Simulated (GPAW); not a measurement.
# GdZn (Pm-3m) in GPAW: convergence with bands over the usual count

Aim: find how far bands over the usual count must go before the results for GdZn settle, at PBE. This setting moves, with any that are tied to it; all else stays.

Everything below comes from runs of GPAW 26.7.0. Logs are shortened: lines on timing, memory, paths and dates and some standing lists are left out, and cuts for length are marked. The log counts tension as positive stress, the text compression.

## Step 1: The structure

The structure is cubic, space group Pm-3m (No. 221). Conventional cell: a = 3.618 Å, b = 3.618 Å, c = 3.618 Å, α = 90.00°, β = 90.00°, γ = 90.00°. Around Gd (site symmetry m-3m) lie 8 Zn at 3.13 Å. Zn (site symmetry m-3m) is surrounded by 8 Gd at 3.13 Å.

## Step 2: With bands over the usual count 0.72

The input, run.py:

```python
from ase import Atoms
from ase.dft.bandgap import bandgap
from ase.io import write
from ase.units import GPa
from gpaw import GPAW, PW

atoms = Atoms(['Gd', 'Zn'],
              cell=[[3.618, 0.0, 0.0],
                    [0.0, 3.618, 0.0],
                    [0.0, 0.0, 3.618]],
              scaled_positions=[[0.0, 0.0, 0.0],
                                [0.5, 0.5, 0.5]],
              pbc=True)
atoms.set_initial_magnetic_moments([7.0, 0.0])

calc = GPAW(mode=PW(800),
            xc='PBE',
            kpts={'size': (6, 6, 6), 'gamma': True},
            occupations={'name': 'fermi-dirac', 'width': 0.05},
            nbands=21,
            convergence={'density': 1e-05, 'energy': 1e-05},
            maxiter=100,
            txt='gpaw.txt')
atoms.calc = calc
energy = atoms.get_potential_energy()
forces = atoms.get_forces()
stress = atoms.get_stress()
calc.write('gs.gpw')
write('result.traj', atoms)
print(f'Energy: {energy:.6f} eV')
print('Forces (eV/A):')
print(forces.round(4))
print('Stress (GPa):', (stress / GPa).round(3))
print('Moments:', calc.get_magnetic_moments().round(3))
print('Fermi level:', round(calc.get_fermi_level(), 4), 'eV')
print(f'Gap: {bandgap(calc)[0]:.4f} eV, direct: {bandgap(calc, direct=True)[0]:.4f} eV')
```

Potentials or basis: GPAW PAW data sets (gpaw-data 1.2.1), pw.

Command:

```console
> OMP_NUM_THREADS=1 python run.py
```

It took 59 s on 1 thread of Arm Neoverse V2, shared host; peak memory 0.22 GiB.

Results:

- Free energy: -15.6270 eV
- Pressure: -0.6 GPa
- Band gap on the k mesh: none (metal or under the smearing width)
- Net moment: 7.51 μB per cell
- Site moments: Gd +6.97; Zn +0.01 μB

## Step 3: With bands over the usual count 0.8

Edit run.py of step 2 so:

```diff
@@ -19,3 +19,3 @@
             occupations={'name': 'fermi-dirac', 'width': 0.05},
-            nbands=21,
+            nbands=23,
             convergence={'density': 1e-05, 'energy': 1e-05},
```

Potentials or basis: GPAW PAW data sets (gpaw-data 1.2.1), pw.

Command:

```console
> OMP_NUM_THREADS=1 python run.py
```

Run time: 68 s. Hardware: 1 thread of Arm Neoverse V2, shared host; peak memory 0.22 GiB.

It converged, with:

* Free energy: -15.6270 eV
* Pressure: -0.6 GPa
* Band gap on the k mesh: none (metal or under the smearing width)
* Net moment: 7.51 μB per cell
* Site moments: Gd +6.97; Zn +0.01 μB

## Step 4: With bands over the usual count 0.9

Edit run.py of step 3 so:

```diff
@@ -19,3 +19,3 @@
             occupations={'name': 'fermi-dirac', 'width': 0.05},
-            nbands=23,
+            nbands=26,
             convergence={'density': 1e-05, 'energy': 1e-05},
```

Command:

```console
> OMP_NUM_THREADS=1 python run.py
```

It took 76 s on 1 thread of Arm Neoverse V2, shared host; peak memory 0.23 GiB.

The run converged. Its results:

```yaml
Free_energy: -15.6270 eV
Pressure: -0.6 GPa
Band_gap_on_the_k_mesh: none (metal or under the smearing width)
Net_moment: 7.51 μB per cell
Site_moments: Gd +6.97; Zn +0.01 μB
```

## Step 5: With bands over the usual count 1

Edit run.py of step 4 so:

```diff
@@ -19,3 +19,3 @@
             occupations={'name': 'fermi-dirac', 'width': 0.05},
-            nbands=26,
+            nbands=29,
             convergence={'density': 1e-05, 'energy': 1e-05},
```

Command:

```console
> OMP_NUM_THREADS=1 python run.py
```

Wall time 87 s (1 thread of Arm Neoverse V2, shared host); peak memory 0.23 GiB.

It converged, with:

* Free energy: -15.6270 eV
* Pressure: -0.6 GPa
* Band gap on the k mesh: none (metal or under the smearing width)
* Net moment: 7.51 μB per cell
* Site moments: Gd +6.97; Zn +0.01 μB

## Step 6: With bands over the usual count 1.3

Edit run.py of step 5 so:

```diff
@@ -19,3 +19,3 @@
             occupations={'name': 'fermi-dirac', 'width': 0.05},
-            nbands=29,
+            nbands=38,
             convergence={'density': 1e-05, 'energy': 1e-05},
```

Potentials or basis: GPAW PAW data sets (gpaw-data 1.2.1), pw.

Command:

```console
> OMP_NUM_THREADS=1 python run.py
```

It took 1.9 min on 1 thread of Arm Neoverse V2, shared host; peak memory 0.25 GiB.

The run converged. Its results:

* Free energy: -15.6270 eV
* Pressure: -0.6 GPa
* Band gap on the k mesh: none (metal or under the smearing width)
* Net moment: 7.51 μB per cell
* Site moments: Gd +6.97; Zn +0.01 μB

## Step 7: With bands over the usual count 1.7

Edit run.py of step 6 so:

```diff
@@ -19,3 +19,3 @@
             occupations={'name': 'fermi-dirac', 'width': 0.05},
-            nbands=38,
+            nbands=49,
             convergence={'density': 1e-05, 'energy': 1e-05},
```

Command:

```console
> OMP_NUM_THREADS=1 python run.py
```

Wall time 2.4 min (1 thread of Arm Neoverse V2, shared host); peak memory 0.27 GiB.

The run converged. Its results:

```
Free energy            : -15.6270 eV
Pressure               : -0.6 GPa
Band gap on the k mesh : none (metal or under the smearing width)
Net moment             : 7.51 μB per cell
Site moments           : Gd +6.97; Zn +0.01 μB
```

## Step 8: With bands over the usual count 2.5

Edit run.py of step 7 so:

```diff
@@ -19,3 +19,3 @@
             occupations={'name': 'fermi-dirac', 'width': 0.05},
-            nbands=49,
+            nbands=72,
             convergence={'density': 1e-05, 'energy': 1e-05},
```

Potentials or basis: GPAW PAW data sets (gpaw-data 1.2.1), pw.

Command:

```console
> OMP_NUM_THREADS=1 python run.py
```

gpaw.txt:

```text
__  _  _
 | _ |_)|_||  |
 |__||  | ||/\| - 26.7.0

Input parameters:
  mode=PW(ecut=800.0),
  convergence={'density': 1e-05, 'energy': 1e-05},
  kpts=MonkhorstPack(size=(6, 6, 6), gamma=True),
  maxiter=100,
  nbands=72,
  occupations=Occupations(name='fermi-dirac', width=0.05),
  xc=XC(name='PBE')

Diagonalizing LCAO Hamiltonian
Converting LCAO to pw mode
   .--------.
  /|        |
 * |        |
 | |  Zn    |
 | .--------.
 |/        /
 Gd-------*

Atoms  # Å, Bohr magnetons
|   | symbol |        x |        y |        z |    initial magnetic moments |
|---|--------|----------|----------|----------|-----------------------------|
| 0 |     Gd | 0.000000 | 0.000000 | 0.000000 | ( 0.0000,  0.0000,  7.0000) |
| 1 |     Zn | 1.809000 | 1.809000 | 1.809000 | ( 0.0000,  0.0000,  0.0000) |

Unit cell  # Å
| periodic |        x |        y |        z |  lengths |    angles |
|----------|----------|----------|----------|----------|-----------|
|      yes | 3.618000 | 0.000000 | 0.000000 | 3.618000 | 90.000000 |
|      yes | 0.000000 | 3.618000 | 0.000000 | 3.618000 | 90.000000 |
|      yes | 0.000000 | 0.000000 | 3.618000 | 3.618000 | 90.000000 |

Number of symmetries: 48
Symmetry operations  # r_c * U_cc + t_c -> r_c
|    | kind |            matrix            |
|----|------|------------------------------|
|  0 |  E   |  1, 0, 0,  0, 1, 0,  0, 0, 1 |
|  1 |  σ   |  1, 0, 0,  0, 1, 0,  0, 0,-1 |
|  2 |  σ   |  1, 0, 0,  0, 0, 1,  0, 1, 0 |
|  3 |  C4  |  1, 0, 0,  0, 0, 1,  0,-1, 0 |
|  4 |  C4  |  1, 0, 0,  0, 0,-1,  0, 1, 0 |
|  5 |  σ   |  1, 0, 0,  0, 0,-1,  0,-1, 0 |
|  6 |  σ   |  1, 0, 0,  0,-1, 0,  0, 0, 1 |
|  7 |  C2  |  1, 0, 0,  0,-1, 0,  0, 0,-1 |
|  8 |  σ   |  0, 1, 0,  1, 0, 0,  0, 0, 1 |
|  9 |  C2  |  0, 1, 0,  1, 0, 0,  0, 0,-1 |
| 10 |  C3  |  0, 1, 0,  0, 0, 1,  1, 0, 0 |
| 11 |  S6  |  0, 1, 0,  0, 0, 1, -1, 0, 0 |
| 12 |  S6  |  0, 1, 0,  0, 0,-1,  1, 0, 0 |
[... 192 lines left out ...]
|iter:  20| |  -15.619092c| -8.57c| -4.23 |  +7.5062|
|iter:  21| |  -15.619090c| -7.53c| -4.61 |  +7.5060|
|iter:  22| |  -15.619090c| -8.14c| -4.92 |  +7.5056|
|iter:  23| |  -15.619090c| -8.92c| -5.57c|  +7.5056|

Converged in 23 steps
Energy contributions relative to reference atoms: (reference = -355562.900578)

Energy contributions:
  Kinetic:          31.504720
  Coulomb:         -26.107786
  Zero:             -0.582494
  External:          0.000000
  Xc:              -20.425597
  Entropy:          -0.015866
  Spinorbit:         0.000000
  ----------------------------
  Free energy:     -15.627023
  Extrapolated:    -15.619090

dipole moment: (-20.199844, -20.199844, -20.199844)  # |e|*Ang

Total magnetic moment: (0.000000, 0.000000, 7.505625)

Local magnetic moments
|        x |        y |        z |
|----------|----------|----------|
| 0.000000 | 0.000000 | 6.968396 |  # Gd   0
| 0.000000 | 0.000000 | 0.005586 |  # Zn   1

Fermi level: 8.041
Eigenvalues  # (at kpt = [0.000, 0.000, 0.000])
| band index |      eig [eV] | occ [0-1] |      eig [eV] | occ [0-1] |
|------------|---------------|-----------|---------------|-----------|
|          0 |       -37.197 |     1.000 |       -34.002 |     1.000 |
|        ... |               |           |               |           |
|          7 |         1.185 |     1.000 |         1.188 |     1.000 |
|          8 |         1.185 |     1.000 |         1.188 |     1.000 |
|          9 |         1.185 |     1.000 |         1.382 |     1.000 |
|         10 |         3.494 |     1.000 |         8.648 |     0.000 |
|         11 |         3.494 |     1.000 |         8.648 |     0.000 |
|         12 |         3.494 |     1.000 |         8.648 |     0.000 |
|         13 |         3.497 |     1.000 |         8.650 |     0.000 |
|         14 |         3.497 |     1.000 |         8.650 |     0.000 |
|         15 |         3.497 |     1.000 |         8.680 |     0.000 |
|         16 |         3.531 |     1.000 |         8.680 |     0.000 |
|         17 |         7.534 |     1.000 |         8.680 |     0.000 |
|         18 |         7.534 |     1.000 |         8.745 |     0.000 |
|         19 |        12.259 |     0.000 |        13.291 |     0.000 |
|         20 |        12.259 |     0.000 |        13.291 |     0.000 |
|         21 |        12.259 |     0.000 |        13.291 |     0.000 |
|        ... |               |           |               |           |
|         71 |        59.179 |     0.000 |        59.602 |     0.000 |

No gap
No difference between direct/indirect transitions

Forces  # eV/Ang
|        x |        y |        z |
|----------|----------|----------|
| -0.00000 | -0.00000 | -0.00000 |  # Gd   0
| -0.00000 | -0.00000 | -0.00000 |  # Zn   1

Stress tensor  # eV/Ang^3
|         x |         y |        z |
|-----------|-----------|----------|
|  0.003967 | -0.000000 | 0.000000 |
| -0.000000 |  0.003967 | 0.000000 |
|  0.000000 |  0.000000 | 0.003967 |

# Writing to gs.gpw (mode='')
```

Wall time 3.7 min (1 thread of Arm Neoverse V2, shared host); peak memory 0.3 GiB.

What came out:

| Property | Result |
| --- | --- |
| Free energy | -15.6270 eV |
| Pressure | -0.6 GPa |
| Band gap on the k mesh | none (metal or under the smearing width) |
| Net moment | 7.51 μB per cell |
| Site moments | Gd +6.97; Zn +0.01 μB |

## Step 9: The series at a glance

```csv
bands over the usual count,"energy less the tightest run, at zero smearing (meV/atom)",SCF cycles,CPU time (s),peak memory (GiB)
0.72,0.00,21,59,0.22
0.8,0.00,22,68,0.22
0.9,0.00,22,76,0.23
1,0.00,22,87,0.23
1.3,0.00,22,110,0.25
1.7,0.00,22,140,0.27
2.5,0.00,23,220,0.3
```

Against the tightest run, the energy stays within 1 meV/atom from 0.72 on. The tightest run that finished is the yardstick and may itself not be fully converged.

Caveats: one-centre terms of the f shell are cut off; spin-orbit coupling is left out, which moves the levels of the heavy elements; without U or exact exchange the f levels are misplaced, which can shift volumes.
